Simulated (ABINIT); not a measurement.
Crystal: CaS (Oldhamite).

```
Ca S
1.0
     0.00000    2.84300    2.84300
     2.84300    0.00000    2.84300
     2.84300    2.84300    0.00000
Ca S
1 1
Direct
  0.00000 0.00000 0.00000
  0.50000 0.50000 0.50000
```

Base run:

- Program: ABINIT 10.8.3 (patched build)
- Functional: PBEsol
- Potentials or basis: PseudoDojo NC SR PBEsol v0.4.1 standard
- Cutoff: 925 eV
- k mesh: 8 × 8 × 8
- Occupations: fermi-dirac, width 0.05 eV
- Spin: no spin polarisation

Its results: band gap on the k mesh 2.23 eV, indirect (least direct gap 3.05 eV).

Question: After a change of settings the same cell gave: band gap on the k mesh 3.34 eV, indirect (least direct gap 4.06 eV). Which change was it?
A. functional from PBEsol to r2SCAN; potentials or basis from PseudoDojo NC SR PBEsol v0.4.1 standard to JTH PAW PBE v2.0; cutoff from 925 eV to 653 eV
B. functional from PBEsol to TB-mBJ; potentials or basis from PseudoDojo NC SR PBEsol v0.4.1 standard to JTH PAW LDA v2.0; cutoff from 925 eV to 653 eV
C. functional from PBEsol to LDA; potentials or basis from PseudoDojo NC SR PBEsol v0.4.1 standard to JTH PAW LDA v2.0; cutoff from 925 eV to 544 eV

Answer: B.

Caveats: the constant c of TB-mBJ comes from the pseudo density here, which moves gaps by up to 0.3 eV between sets of potentials (some runs).

Wall times with 2 atoms in the input: PBEsol single point, 6.5 s; LDA band structure, 7.3 s; r2SCAN band structure, 41 s; TB-mBJ band structure, 76 s. They ran on 4 MPI ranks of Intel Xeon 6975P-C (Granite Rapids). Launch command: `mpirun --bind-to none -np 4 abinit run.abi > log 2>&1`. The times give a sense of scale, and aren't a controlled comparison. The hosts were shared, so the times are rough.
